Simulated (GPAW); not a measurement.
Runs of GPAW 26.7.0 on SiC (Moissanite). It takes space group P6_3mc (No. 186, hexagonal). The conventional cell has a = 3.076 Å, b = 3.076 Å, c = 5.048 Å, α = 90.00°, β = 90.00°, γ = 120.00°. Si (site symmetry 3m) has 4 C at 1.87 to 1.94 Å as nearest neighbours. C (site symmetry 3m) is surrounded by 4 Si at 1.87 to 1.94 Å. 

```tsv
task	level	potentials or basis	cell	optimizer	fmax	max steps	band path	band points	gap on the mesh (eV)	pressure (GPa)	relaxed volume (Å³/atom)	largest force (eV/Å)
relaxation of cell and atoms	r2SCAN+D3(BJ)	GPAW PAW data sets (gpaw-data 1.2.1), pw	relaxed	LBFGS	0.02 eV/Å	100	-	-	3.00	-0.1	10.29	0.02
band structure	TASK	GPAW PAW data sets (gpaw-data 1.2.1), pw	as given	-	-	-	GMKGALHA,LM,KH	60	-	8.8	-	0.81
relaxation of cell and atoms	PW91	PAW data sets generated in the run's folder for this functional, pw	relaxed	BFGS	0.05 eV/Å	40	-	-	2.65	0.1	(a)	0.01
relaxation of cell and atoms	BLYP+D3(BJ)	PAW data sets generated in the run's folder for this functional, pw	relaxed	BFGS	0.01 eV/Å	60	-	-	(b)	0.0	10.29	0.01
band structure	BEEF-vdW	GPAW PAW data sets (gpaw-data 1.2.1), pw	as given	-	-	-	GMKGALHA,LM,KH	60	-	-	-	0.77
```

Alike in all rows: no spin polarisation; k mesh 7 × 7 × 4; cutoff (eV) 800; smearing fermi-dirac 0.05 eV.

**Question.** Estimate the missing entries.

**Answer.** (a) 10.53; (b) 2.91.

Caveats: the real-space grid changes only in steps as the cell moves (some runs); the PAW data sets were made with another functional, which shifts forces and pressure a little (some runs); an odd mesh through Γ misses points on the zone boundary, where band edges often lie (some runs).

Runs at the PBE level aren't shown here.

Wall times with 4 atoms in the input: BEEF-vdW band structure, 49 s; PW91 cell relaxation, 98 s; TASK band structure, 2.2 min; BLYP+D3(BJ) cell relaxation, 2.9 min; r2SCAN+D3(BJ) cell relaxation, 6.5 min. They ran on one thread of Arm Neoverse N1 or Arm Neoverse V2. Each time covers all that its run computed. The hosts were shared, so the times are rough.
